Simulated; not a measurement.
# EuMn₂As₂

Computed with an electronic-structure code (plane waves, PAW, 420 eV cutoff): PBE+U (U_eff = 6 eV on Eu 4f), scalar-relativistic, collinear spin, 8×8×4 k-mesh, Gaussian smearing of 0.05 eV; PAW files: the program's generated set soft_2.

```
CELL_PARAMETERS angstrom
4.20320 0.00000 0.00000
-2.10160 3.64008 0.00000
0.00000 0.00000 7.16470
ATOMIC_POSITIONS crystal
Eu 0.00000 0.00000 0.99925
Mn 0.33333 0.66667 0.61296
Mn 0.66667 0.33333 0.38787
As 0.33333 0.66667 0.27239
As 0.66667 0.33333 0.72753
```

The chain of runs began from a cell as deposited in COD, expanded in volume.

Magnetic state: ferrimagnetic, site spin moments Eu 6.89; Mn -3.53, 3.50 μB.

The run above is the reference. The same cell was run again with other input settings; several of them aren't fit for production, so the rows show the settings' effect and aren't properties of the material.

```tsv
keys changed	outcome	ΔE (meV/atom)	P (GPa)	gap on the mesh (eV)	cell moment (μB)	largest force component (eV/Å)	SCF iterations	rough core-seconds	new warnings
none (reference)	converged	0.0	0.0	metal	7.03	0.007	–	–	–
kpoints.mp_grid.grid: [8, 8, 4] → [3, 3, 1]	converged	-2.2	-0.9	metal	7.44	0.205	21	16	–
kpoints.mp_grid.grid: [8, 8, 4] → [10, 10, 5]; basis.ecutwfc: 420 → "600 eV"	converged	-2.1	0.0	metal	7.03	0.010	21	300	–
scf.occupations.width: 0.05 → null; scf.occupations.method: "gaussian" → "tetrahedron"; basis.ecutwfc: 420 → "14.7 Ry"	converged	7432.5	2.5	metal	7.01	0.873	19	40	band table not solved further; cutoff below recommended; tetrahedron derivatives may miss energy slope
scf.occupations.width: 0.05 → null; scf.occupations.method: "gaussian" → "tetrahedron_uncorrected"; scf.initial_density.chi_scale: 0.1	converged	1.2	0.1	metal	7.01	0.027	21	90	band table not solved further
accuracy: "medium"; scf.occupations.method: "gaussian" → "methfessel_paxton"; scf.occupations.width: 0.05 → 0.1	converged	0.1	0.0	metal	7.02	0.009	21	120	open shell order in doubt
scf.convergence.dr2_threshold: 1e-08	converged	0.0	0.0	metal	7.03	0.007	22	130	stress scf threshold loose
```

ΔE is the energy with the smearing extrapolated to zero. It is left out where the change alters the Hamiltonian or the spin treatment. The varied runs start from atomic densities (corrected by the program's trained start where that serves), with the default search for lower states unless a row changes it, while the reference went on from a saved state, so a magnet may end in another state whatever the setting.

**Question.** What happens with these changes: scf.lower_state_search: "off"; hamiltonian.xc: "pbe" → "lda"?

**Answer.** outcome converged, P (GPa) -7.2, gap on the mesh (eV) metal, cell moment (μB) 7.02, largest force component (eV/Å) 0.453, SCF iterations 21, rough core-seconds 90.

1 further run (cut off, refused for memory, with changed atoms or starts, or in doubt) is left out.

Of the reference: Open d and f shells can converge to several self-consistent states; this is the one that the run reached. Spin–orbit coupling, which matters for such heavy elements, is left out. Site moments are of spin, integrated over atomic spheres.

Hardware used for the timed runs behind this: 4 threads of Arm Neoverse V2. The hosts were shared, and the program was a development build.
